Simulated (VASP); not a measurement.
# Na2S (Fm-3m) in VASP: reference runs, part 2 of 2

VASP 6.6.1. Earlier steps stand in the parts before.

### Step 6. Equation of state, PBE, 22.92 Å³/atom (volume scaled by 0.98)

Input file INCAR:

```
PREC     = Accurate       # precision mode
ENCUT    = 520            # plane-wave cutoff, eV
EDIFF    = 1E-7           # SCF threshold, eV
ISMEAR   = -1             # smearing method
SIGMA    = 0.05           # smearing width, eV
LREAL    = F              # projectors in reciprocal space
LASPH    = T              # aspherical terms in the spheres
NELM     = 60             # most SCF steps
ALGO     = Normal         # electronic algorithm
ISIF     = 2              # what is computed and relaxed
LWAVE    = F              # write WAVECAR
LCHARG   = F              # write CHGCAR
GGA      = PE             # functional
NBANDS   = 17             # bands
```

Input file KPOINTS:

```
regular mesh
0
Gamma
  7 7 7
```

Input file POSCAR:

```
Na2S
1.0
    0.0000000000      3.2515295394      3.2515295394
    3.2515295394      0.0000000000      3.2515295394
    3.2515295394      3.2515295394      0.0000000000
S Na
1 2
Direct
    0.0000000000      0.0000000000      0.0000000000
    0.7500000000      0.7500000000      0.7500000000
    0.2500000000      0.2500000000      0.2500000000
```

Potentials or basis: VASP PAW PBE potentials, release 64 (S, Na_pv).

Run with:

```console
$ cat potpaw_PBE.64/S/POTCAR potpaw_PBE.64/Na_pv/POTCAR > POTCAR
$ mpirun -np 1 vasp_std > vasp.out
```

OUTCAR:

```text
PREC = Accurate
   ENCUT = 520
   EDIFF = 1E-7
   ISMEAR = -1
   LREAL = F
   LASPH = T
   NELM = 60
   ISIF = 2
   GGA = PE

 ion  position               nearest neighbor table
   1  0.000  0.000  0.000-
   2  0.750  0.750  0.750-
   3  0.250  0.250  0.250-

  LATTYP: Found a face centered cubic cell.
 ALAT       =     6.5030590788

  Lattice vectors:

 A1 = (   0.0000000000,   3.2515295394,   3.2515295394)
[... 581 lines left out ...]

------------------------ aborting loop because EDIFF is reached ----------------------------------------

  FORCE on cell =-STRESS in cart. coord.  units (eV):
  Direction    XX          YY          ZZ          XY          YZ          ZX
  --------------------------------------------------------------------------------------
  -------------------------------------------------------------------------------------
  Total        0.3911406      0.3911406      0.3911406      0.0000000     -0.0000000     -0.0000000
  in kB        9.1148678      9.1148678      9.1148678      0.0000000     -0.0000000     -0.0000000
  external PRESSURE =       9.1148678 kB  Pullay stress =       0.0000000 kB

 VOLUME and BASIS-vectors are now :
 -----------------------------------------------------------------------------
  energy-cutoff  :      520.00
  volume of cell :       68.75
      direct lattice vectors                 reciprocal lattice vectors
     0.000000000  3.251529539  3.251529539    -0.153773784  0.153773784  0.153773784
     3.251529539  0.000000000  3.251529539     0.153773784 -0.153773784  0.153773784
     3.251529539  3.251529539  0.000000000     0.153773784  0.153773784 -0.153773784

 POSITION                                       TOTAL-FORCE (eV/Angst)
 -----------------------------------------------------------------------------------
      0.00000      0.00000      0.00000         0.000000      0.000000      0.000000
      4.87729      4.87729      4.87729         0.000000      0.000000     -0.000000
      1.62576      1.62576      1.62576        -0.000000     -0.000000      0.000000
 -----------------------------------------------------------------------------------
    total drift:                                0.000000      0.000000      0.000000

  FREE ENERGIE OF THE ION-ELECTRON SYSTEM (eV)
  ---------------------------------------------------
  free  energy   TOTEN  =        -9.9700098267 eV

  energy  without entropy=       -9.9700098267  energy(sigma->0) =       -9.97000983
```

stdout:

```text
POSCAR found type information on POSCAR S Na
 POSCAR found :  2 types and       3 ions
 scaLAPACK will be used
 LDA part: xc-table for (Slater+PW92), standard interpolation
 POSCAR, INCAR and KPOINTS ok, starting setup
 FFT: planning ... GRIDC
 FFT: planning ... GRID_SOFT
 FFT: planning ... GRID
 WAVECAR not read
 entering main loop
```

Results:

```
Free energy            : -9.9700 eV
Pressure               : 0.9 GPa
Band gap on the k mesh : 2.54 eV, direct
```

### Step 7. Equation of state, PBE, 23.85 Å³/atom (volume scaled by 1.02)

Input file INCAR:

```
ALGO     = Normal         # electronic algorithm
EDIFF    = 1E-7           # SCF threshold, eV
ENCUT    = 520            # plane-wave cutoff, eV
GGA      = PE             # functional
ISIF     = 2              # what is computed and relaxed
ISMEAR   = -1             # smearing method
LASPH    = T              # aspherical terms in the spheres
LCHARG   = F              # write CHGCAR
LREAL    = F              # projectors in reciprocal space
LWAVE    = F              # write WAVECAR
NBANDS   = 17             # bands
NELM     = 80             # most SCF steps
PREC     = Accurate       # precision mode
SIGMA    = 0.05           # smearing width, eV
```

Input file KPOINTS:

```
k-points
0
Gamma
  7 7 7
```

Input file POSCAR:

```
Na2S
1.0
    0.0000000000      3.2951794397      3.2951794397
    3.2951794397      0.0000000000      3.2951794397
    3.2951794397      3.2951794397      0.0000000000
S Na
1 2
Direct
    0.0000000000      0.0000000000      0.0000000000
    0.7500000000      0.7500000000      0.7500000000
    0.2500000000      0.2500000000      0.2500000000
```

Run with:

```console
$ cat potpaw_PBE.64/S/POTCAR potpaw_PBE.64/Na_pv/POTCAR > POTCAR
$ mpirun -np 1 vasp_std > vasp.out
```

Hardware: 1 thread of Intel Xeon Platinum 8375C at 2.90GHz (Ice Lake), shared host.

Results (log left out):

```yaml
Free_energy: -9.9758 eV
Pressure: -0.3 GPa
Band_gap_on_the_k_mesh: 2.41 eV, direct
```

### Step 8. Equation of state, PBE, 24.32 Å³/atom (volume scaled by 1.04)

Input file INCAR:

```
PREC = Accurate
ENCUT = 520
EDIFF = 1E-7
ISMEAR = -1
SIGMA = 0.05
LREAL = F
LASPH = T
NELM = 60
ALGO = Normal
ISIF = 2
LWAVE = F
LCHARG = F
GGA = PE
NBANDS = 17
```

Input file KPOINTS:

```
Automatic mesh
0
Gamma
  7 7 7
```

Input file POSCAR:

```
Na2S
1.0
    0.0000000000      3.3165773084      3.3165773084
    3.3165773084      0.0000000000      3.3165773084
    3.3165773084      3.3165773084      0.0000000000
S Na
1 2
Direct
    0.0000000000      0.0000000000      0.0000000000
    0.7500000000      0.7500000000      0.7500000000
    0.2500000000      0.2500000000      0.2500000000
```

Run with:

```console
$ cat potpaw_PBE.64/S/POTCAR potpaw_PBE.64/Na_pv/POTCAR > POTCAR
$ mpirun -np 1 vasp_std > vasp.out
```

Hardware: 1 thread of Intel Xeon Platinum 8375C at 2.90GHz (Ice Lake), shared host.

The run converged. Its results:

| Quantity | Value |
| --- | --- |
| Free energy | -9.9714 eV |
| Pressure | -0.8 GPa |
| Band gap on the k mesh | 2.35 eV, direct |

### Step 9. Equation of state, PBE, 24.79 Å³/atom (volume scaled by 1.06)

Input file INCAR:

```
SYSTEM = Na2S
PREC = Accurate ; ENCUT = 520
EDIFF = 1E-7 ; ISMEAR = -1
SIGMA = 0.05 ; LREAL = .FALSE.
LASPH = .TRUE. ; NELM = 80
ALGO = Normal ; ISIF = 2
LWAVE = .FALSE. ; LCHARG = .FALSE.
GGA = PE ; NBANDS = 17
```

Input file KPOINTS:

```
Automatic mesh
0
G
  7 7 7
  0 0 0
```

Input file POSCAR:

```
Na2S
1.0
    0.0000000000      3.3377025742      3.3377025742
    3.3377025742      0.0000000000      3.3377025742
    3.3377025742      3.3377025742      0.0000000000
S Na
1 2
Direct
    0.0000000000      0.0000000000      0.0000000000
    0.7500000000      0.7500000000      0.7500000000
    0.2500000000      0.2500000000      0.2500000000
```

Potentials or basis: VASP PAW PBE potentials, release 64 (S, Na_pv).

Run with:

```console
$ cat potpaw_PBE.64/S/POTCAR potpaw_PBE.64/Na_pv/POTCAR > POTCAR
$ mpirun -np 1 vasp_std > vasp.out
```

Hardware: 1 thread of Intel Xeon Platinum 8375C at 2.90GHz (Ice Lake), shared host.

Results (log left out):

| Quantity | Value |
| --- | --- |
| Free energy | -9.9629 eV |
| Pressure | -1.2 GPa |
| Band gap on the k mesh | 2.29 eV, direct |

### Step 10. Equation of state, PBE

This step only gathers the single runs of the series.

Results:

| Quantity | Value |
| --- | --- |
| Equilibrium volume | 23.65 Å³/atom |
| Bulk modulus | 28 GPa |
| Pressure derivative of the bulk modulus | 4.3 |

Energy against volume, from the lowest point:
```csv
volume (Å³/atom),energy (meV/atom)
21.982,11.52
22.450,5.66
22.918,1.92
23.385,0.10
23.853,0.00
24.321,1.45
24.789,4.30
```

PBE usually gives volumes a little too large and moduli too small. Zero-point motion and thermal expansion aren't in these numbers.

### Step 11. Summary

| task | cell | gap on the mesh (eV) | pressure (GPa) |
| --- | --- | --- | --- |
| single point | as given | 2.48 | 0.3 |
| single point | atoms moved at random, drawn with an rms of 0.05 Å | 2.45 | 0.3 |
| equation of state | as given | - | - |

Alike in all rows: level PBE; potentials or basis VASP PAW PBE potentials, release 64 (S, Na_pv); no spin polarisation; k mesh 7 × 7 × 7; cutoff (eV) 520; smearing fermi-dirac 0.05 eV.

Absolute energies hang on the potentials; compare differences alone.
